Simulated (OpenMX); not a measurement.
# PtS (P4_2/mmc) in OpenMX: notebook

Runs on PtS. Level: PBE. Tasks: single point.

All numbers are computed with OpenMX 3.8.5; they aren't measurements. Logs are shortened: lines on timing, memory, paths and dates and some standing lists are left out, and cuts for length are marked.

## 1. Starting point

It takes space group P4_2/mmc (No. 131, tetragonal). Conventional cell: a = 3.349 Å, b = 3.349 Å, c = 5.861 Å, α = 90.00°, β = 90.00°, γ = 90.00°. Pt (site symmetry mmm) has 4 S at 2.22 Å as nearest neighbours. S (site symmetry -4m2) is surrounded by 4 Pt at 2.22 Å.

The cell comes from a database or a generator and needn't be the stable form of this composition.

## 2. Single point, PBE

Input file PtS.dat:

```
System.CurrrentDirectory             ./
System.Name                          PtS
DATA.PATH                            ./DFT_DATA13
level.of.stdout                      1
level.of.fileout                     0
Species.Number                       2
<Definition.of.Atomic.Species
  Pt  Pt7.0-s3p2d2f1         Pt_PBE13
  S   S7.0-s2p2d1f1          S_PBE13
Definition.of.Atomic.Species>

Atoms.Number                         4
Atoms.SpeciesAndCoordinates.Unit     FRAC
<Atoms.SpeciesAndCoordinates
    1  Pt    0.0000000000    0.5000000000    0.0000000000   8.000  8.000
    2  Pt    0.5000000000    0.0000000000    0.5000000000   8.000  8.000
    3  S     0.0000000000    0.0000000000    0.2500000000   3.000  3.000
    4  S     0.0000000000    0.0000000000    0.7500000000   3.000  3.000
Atoms.SpeciesAndCoordinates>

Atoms.UnitVectors.Unit               Ang
<Atoms.UnitVectors
     3.3486866646    0.0000000000    0.0000000000
     0.0000000000    3.3486866646    0.0000000000
     0.0000000000    0.0000000000    5.8611463992
Atoms.UnitVectors>

scf.XcType                           GGA-PBE
scf.SpinPolarization                 off
scf.ElectronicTemperature            580.226
scf.energycutoff                     400.0
scf.maxIter                          100
scf.EigenvalueSolver                 band
scf.Kgrid                            7 7 5
scf.Mixing.Type                      rmm-diisk
scf.Init.Mixing.Weight               0.05
scf.Min.Mixing.Weight                0.001
scf.Max.Mixing.Weight                0.3
scf.Mixing.History                   25
scf.Mixing.StartPulay                8
scf.criterion                        1.0e-8
scf.stress.tensor                    on
MD.Type                              nomd
```

Potentials or basis: OpenMX 2013 PBE set, Pt7.0-s3p2d2f1, S7.0-s2p2d1f1, grid cutoff 400 Ry.

Run with:

```bash
openmx PtS.dat -nt 1 > PtS.std
```

PtS.out:

```text
Required cutoff energy (Ryd) for 3D-grids = 400.0000
      Used cutoff energy (Ryd) for 3D-grids = 394.3420, 394.3420, 394.2149
  Num. of grids of a-, b-, and c-axes = 40, 40, 70

  Num.Grid1.    40
  Num.Grid2.    40
  Num.Grid3.    70

  Cell_Volume =    443.535209971355 (Bohr^3)
  GridVol     =      0.003960135803 (Bohr^3)
  Cell vectors (bohr) of the grid cell (gtv)
    gtv_a =  0.158202505443,  0.000000000000,  0.000000000000
    gtv_b =  0.000000000000,  0.158202505443,  0.000000000000
    gtv_c =  0.000000000000,  0.000000000000,  0.158228009620
    |gtv_a| =  0.158202505443
    |gtv_b| =  0.158202505443
    |gtv_c| =  0.158228009620

***********************************************************

***********************************************************
                  SCF history at MD= 1
***********************************************************

   SCF=   1  NormRD=  1.000000000000  Uele= -36.538215159604
   SCF=   2  NormRD=  2.369140561013  Uele= -36.727928853853
   SCF=   3  NormRD=  2.337109530977  Uele= -36.748136335092
   SCF=   4  NormRD=  1.258637616611  Uele= -37.494168674219
   SCF=   5  NormRD=  0.807487457310  Uele= -37.712289005538
   SCF=   6  NormRD=  0.548050210229  Uele= -37.769429602702
   SCF=   7  NormRD=  0.376607745457  Uele= -37.787500588799
   SCF=   8  NormRD=  0.260107680720  Uele= -37.794236061049
   SCF=   9  NormRD=  0.013893056066  Uele= -37.795818358296
   SCF=  10  NormRD=  0.006169261325  Uele= -37.798685404181
   SCF=  11  NormRD=  0.000975750410  Uele= -37.794387997567
   SCF=  12  NormRD=  0.000097386563  Uele= -37.794628740504
   SCF=  13  NormRD=  0.000005825922  Uele= -37.794647257643
   SCF=  14  NormRD=  0.000002770045  Uele= -37.794644616523
   SCF=  15  NormRD=  0.000006409860  Uele= -37.794644638811
   SCF=  16  NormRD=  0.000000127264  Uele= -37.794644659147
   SCF=  17  NormRD=  0.000000011525  Uele= -37.794644692430
   SCF=  18  NormRD=  0.000000000979  Uele= -37.794644697112

***********************************************************
        Total energy (Hartree) at MD = 1
***********************************************************

  Uele.        -37.794644697112

  Ukin.         76.611248020787
  UH0.       -2548.687494400483
  UH1.           0.040265122545
  Una.         -54.333280242501
  Unl.         -25.289227473340
  Uxc0.        -16.795359554783
  Uxc1.        -16.795359554783
  Ucore.      2381.071222810142
  Uhub.          0.000000000000
  Ucs.           0.000000000000
  Uzs.           0.000000000000
  Uzo.           0.000000000000
  Uef.           0.000000000000
  UvdW           0.000000000000
  Utot.       -204.177985272416

  Note:
[... 19 lines left out ...]
  (see also PRB 72, 045121(2005) for the energy contributions)

  Chemical potential (Hartree)      -0.163958179728

***********************************************************
           Eigenvalues (Hartree) of SCF KS-eq.
***********************************************************

   Chemical Potential (Hatree) =  -0.16395817972807
   Number of States            =  44.00000000000004
   Eigenvalues
              Up-spin           Down-spin

   kloop=0
   k1=  -0.42857 k2=  -0.42857 k3=  -0.40000

    1   -2.14936205489898  -2.14936205489898
    2   -2.14919837316961  -2.14919837316961
    3   -2.14272809922461  -2.14272809922461
    4   -2.14272113713543  -2.14272113713543
    5   -2.10306971484302  -2.10306971484302
    6   -2.10302229916404  -2.10302229916404
[... 20 lines left out ...]
   27    0.05730649934014   0.05730649934014
   28    0.07034018704679   0.07034018704679
   [... 64 higher levels ...]

   kloop=1
   k1=  -0.42857 k2=  -0.42857 k3=  -0.20000

    1   -2.14948469404136  -2.14948469404136
    2   -2.14906356067438  -2.14906356067438
    3   -2.14273375083654  -2.14273375083654
    4   -2.14271555409005  -2.14271555409005
    5   -2.10310481558227  -2.10310481558227
    6   -2.10297795249586  -2.10297795249586
[... 20 lines left out ...]
   27    0.05343768042590   0.05343768042590
   28    0.09322398270106   0.09322398270106
   [... 64 higher levels ...]

   [... 120 further k-points ...]

   kloop=122
   k1=   0.00000 k2=  -0.00000 k3=   0.00000

    1   -2.14778317476400  -2.14778317476400
    2   -2.14778315988978  -2.14778315988978
    3   -2.14320422240787  -2.14320422240787
    4   -2.14265403793214  -2.14265403793214
    5   -2.10237002230038  -2.10237002230038
    6   -2.10236993751297  -2.10236993751297
[... 20 lines left out ...]
   27    0.07013261340233   0.07013261340233
   28    0.09828020225264   0.09828020225264
   [... 64 higher levels ...]

***********************************************************
                   Mulliken populations
***********************************************************

  Total spin moment (muB)   0.000000000

                    Up spin      Down spin     Sum           Diff
      1   Pt      7.891148197  7.891148197  15.782296394   0.000000000
      2   Pt      7.891148051  7.891148051  15.782296102   0.000000000
      3    S      3.108851876  3.108851876   6.217703752   0.000000000
      4    S      3.108851876  3.108851876   6.217703752   0.000000000

 Sum of MulP: up   =    22.00000 down          =    22.00000
              total=    44.00000 ideal(neutral)=    44.00000

  Decomposed Mulliken populations

    1   Pt          Up spin      Down spin     Sum           Diff
            multiple
  s           0    0.249982174  0.249982174   0.499964348   0.000000000
   sum over m      0.249982174  0.249982174   0.499964348   0.000000000
  s           1    0.001469241  0.001469241   0.002938482   0.000000000
   sum over m      0.001469241  0.001469241   0.002938482   0.000000000
  s           2   -0.003085456 -0.003085456  -0.006170913   0.000000000
   sum over m     -0.003085456 -0.003085456  -0.006170913   0.000000000
   sum over m+mul  0.248365959  0.248365959   0.496731918   0.000000000
  px          0    0.995923455  0.995923455   1.991846911   0.000000000
  py          0    0.997748389  0.997748389   1.995496778   0.000000000
  pz          0    0.997224619  0.997224619   1.994449238   0.000000000
   sum over m      2.990896463  2.990896463   5.981792926   0.000000000
  px          1    0.066468726  0.066468726   0.132937452   0.000000000
  py          1    0.122414739  0.122414739   0.244829479   0.000000000
  pz          1    0.129997434  0.129997434   0.259994868   0.000000000
   sum over m      0.318880900  0.318880900   0.637761799   0.000000000
   sum over m+mul  3.309777363  3.309777363   6.619554725   0.000000000
  d3z^2-r^2   0    0.908959088  0.908959088   1.817918176   0.000000000
  dx^2-y^2    0    0.891144697  0.891144697   1.782289393   0.000000000
  dxy         0    0.912418167  0.912418167   1.824836335   0.000000000
  dxz         0    0.939669942  0.939669942   1.879339885   0.000000000
  dyz         0    0.607940339  0.607940339   1.215880677   0.000000000
   sum over m      4.260132233  4.260132233   8.520264465   0.000000000
  d3z^2-r^2   1    0.000594577  0.000594577   0.001189155   0.000000000
  dx^2-y^2    1    0.000621745  0.000621745   0.001243490   0.000000000
  dxy         1   -0.005866171 -0.005866171  -0.011732343   0.000000000
  dxz         1    0.000812208  0.000812208   0.001624417   0.000000000
  dyz         1   -0.006309207 -0.006309207  -0.012618415   0.000000000
   sum over m     -0.010146848 -0.010146848  -0.020293695   0.000000000
   sum over m+mul  4.249985385  4.249985385   8.499970770   0.000000000
  f5z^2-3r^2  0    0.009476568  0.009476568   0.018953135   0.000000000
  f5xz^2-xr^2 0    0.005257793  0.005257793   0.010515586   0.000000000
  f5yz^2-yr^2 0    0.022707021  0.022707021   0.045414042   0.000000000
  fzx^2-zy^2  0    0.017944886  0.017944886   0.035889772   0.000000000
  fxyz        0    0.013512855  0.013512855   0.027025711   0.000000000
  fx^3-3*xy^2 0    0.008097124  0.008097124   0.016194248   0.000000000
  f3yx^2-y^3  0    0.006023244  0.006023244   0.012046487   0.000000000
   sum over m      0.083019490  0.083019490   0.166038981   0.000000000
   sum over m+mul  0.083019490  0.083019490   0.166038981   0.000000000

    2   Pt          Up spin      Down spin     Sum           Diff
            multiple
  s           0    0.249981871  0.249981871   0.499963743   0.000000000
   sum over m      0.249981871  0.249981871   0.499963743   0.000000000
  s           1    0.001469254  0.001469254   0.002938507   0.000000000
   sum over m      0.001469254  0.001469254   0.002938507   0.000000000
  s           2   -0.003085453 -0.003085453  -0.006170905   0.000000000
   sum over m     -0.003085453 -0.003085453  -0.006170905   0.000000000
   sum over m+mul  0.248365672  0.248365672   0.496731345   0.000000000
  px          0    0.997748381  0.997748381   1.995496762   0.000000000
  py          0    0.995923472  0.995923472   1.991846944   0.000000000
  pz          0    0.997224622  0.997224622   1.994449244   0.000000000
   sum over m      2.990896475  2.990896475   5.981792950   0.000000000
  px          1    0.122414507  0.122414507   0.244829015   0.000000000
  py          1    0.066468902  0.066468902   0.132937805   0.000000000
[... 59 lines left out ...]
    4    S          Up spin      Down spin     Sum           Diff
            multiple
  s           0    0.876987346  0.876987346   1.753974692   0.000000000
   sum over m      0.876987346  0.876987346   1.753974692   0.000000000
  s           1   -0.006635602 -0.006635602  -0.013271205   0.000000000
   sum over m     -0.006635602 -0.006635602  -0.013271205   0.000000000
   sum over m+mul  0.870351743  0.870351743   1.740703487   0.000000000
  px          0    0.712994684  0.712994684   1.425989368   0.000000000
  py          0    0.712995032  0.712995032   1.425990064   0.000000000
  pz          0    0.669507860  0.669507860   1.339015721   0.000000000
   sum over m      2.095497577  2.095497577   4.190995153   0.000000000
  px          1   -0.009052725 -0.009052725  -0.018105451   0.000000000
  py          1   -0.009052734 -0.009052734  -0.018105468   0.000000000
  pz          1   -0.011681656 -0.011681656  -0.023363312   0.000000000
   sum over m     -0.029787115 -0.029787115  -0.059574231   0.000000000
   sum over m+mul  2.065710461  2.065710461   4.131420922   0.000000000
  d3z^2-r^2   0    0.050656333  0.050656333   0.101312667   0.000000000
  dx^2-y^2    0    0.038176930  0.038176930   0.076353860   0.000000000
  dxy         0    0.048970924  0.048970924   0.097941848   0.000000000
  dxz         0    0.051747567  0.051747567   0.103495134   0.000000000
  dyz         0    0.051747573  0.051747573   0.103495146   0.000000000
   sum over m      0.241299327  0.241299327   0.482598654   0.000000000
   sum over m+mul  0.241299327  0.241299327   0.482598654   0.000000000
  f5z^2-3r^2  0   -0.032063292 -0.032063292  -0.064126584   0.000000000
  f5xz^2-xr^2 0   -0.011561081 -0.011561081  -0.023122163   0.000000000
  f5yz^2-yr^2 0   -0.011561083 -0.011561083  -0.023122165   0.000000000
  fzx^2-zy^2  0    0.000049301  0.000049301   0.000098602   0.000000000
  fxyz        0    0.005659169  0.005659169   0.011318338   0.000000000
  fx^3-3*xy^2 0   -0.009516348 -0.009516348  -0.019032696   0.000000000
  f3yx^2-y^3  0   -0.009516322 -0.009516322  -0.019032644   0.000000000
   sum over m     -0.068509656 -0.068509656  -0.137019312   0.000000000
   sum over m+mul -0.068509656 -0.068509656  -0.137019312   0.000000000

***********************************************************
       xyz-coordinates (Ang) and forces (Hartree/Bohr)
***********************************************************

<coordinates.forces
  4
    1    Pt     0.00000   1.67434   0.00000  -0.000000000027 -0.000000000000  0.000000000012
    2    Pt     1.67434   0.00000   2.93057  -0.000000000067  0.000000000000 -0.000000000012
    3     S     0.00000   0.00000   1.46529   0.000000001866  0.000000003265 -0.000000058814
    4     S     0.00000   0.00000   4.39586  -0.000000001773 -0.000000003265  0.000000058814
coordinates.forces>

***********************************************************
       Fractional coordinates of the final structure
***********************************************************

     1     Pt     0.00000000000000   0.50000000000000   0.00000000000000
     2     Pt     0.50000000000000   0.00000000000000   0.50000000000000
     3      S     0.00000000000000   0.00000000000000   0.25000000000000
     4      S     0.00000000000000   0.00000000000000   0.75000000000000
```

Run time: 4.6 min. Hardware: 1 thread of Arm Neoverse V1, shared host; peak memory 1.2 GiB.

What came out:

| Property | Result |
| --- | --- |
| Free energy | -5555.9660 eV |
| Pressure | 33.0 GPa |
| Band gap on the k mesh | 0.86 eV, indirect (least direct gap 0.99 eV) |
| Mulliken charges | Pt +0.22; S -0.22 e |

Levels at points of the mesh, in eV from the valence-band top:
| k point | band 20 | band 21 | band 22 | band 23 | band 24 | band 25 |
| --- | --- | --- | --- | --- | --- | --- |
| (0.00, 0.00, 0.00) | -2.24 | -2.21 | -1.72 | 3.97 | 3.97 | 4.85 |

Caveat: Mulliken charges move with the basis; spin-orbit coupling is left out, which moves the levels of the heavy elements; an odd mesh through Γ misses points on the zone boundary, where band edges often lie; the basis of atomic orbitals isn't converged, which shifts pressures, moduli and gaps.

## 3. Single point, PBE

This run uses another cell than the first one, of 17.18 Å³/atom, 1.045 times its volume.

PtS.dat: that of step 2 with these lines changed.

```diff
@@ -22,5 +22,5 @@
 <Atoms.UnitVectors
-     3.3486866646    0.0000000000    0.0000000000
-     0.0000000000    3.3486866646    0.0000000000
-     0.0000000000    0.0000000000    5.8611463992
+     3.3986744322    0.0000000000    0.0000000000
+     0.0000000000    3.3986744322    0.0000000000
+     0.0000000000    0.0000000000    5.9486390953
 Atoms.UnitVectors>
```

Potentials or basis: OpenMX 2013 PBE set, Pt7.0-s3p2d2f1, S7.0-s2p2d1f1, grid cutoff 400 Ry.

Run with:

```bash
openmx PtS.dat -nt 1 > PtS.std
```

Run time: 4.6 min. Hardware: 1 thread of Arm Neoverse V1, shared host; peak memory 1.2 GiB.

It converged, with:

```yaml
Free_energy: -5556.4708 eV
Pressure: 21.4 GPa
Band_gap_on_the_k_mesh: 0.72 eV, direct
Mulliken_charges: Pt +0.23; S -0.23 e
```

Levels at points of the mesh, in eV from the valence-band top:
```tsv
k point	band 20	band 21	band 22	band 23	band 24	band 25
(0.00, 0.00, 0.00)	-2.10	-2.08	-1.71	3.70	3.70	4.38
```

Caveat: Mulliken charges move with the basis; spin-orbit coupling is left out, which moves the levels of the heavy elements; an odd mesh through Γ misses points on the zone boundary, where band edges often lie; the basis of atomic orbitals isn't converged, which shifts pressures, moduli and gaps. Expect the measured gap to be larger: semilocal functionals such as PBE lack the derivative discontinuity.

[end of part 1 of 2]
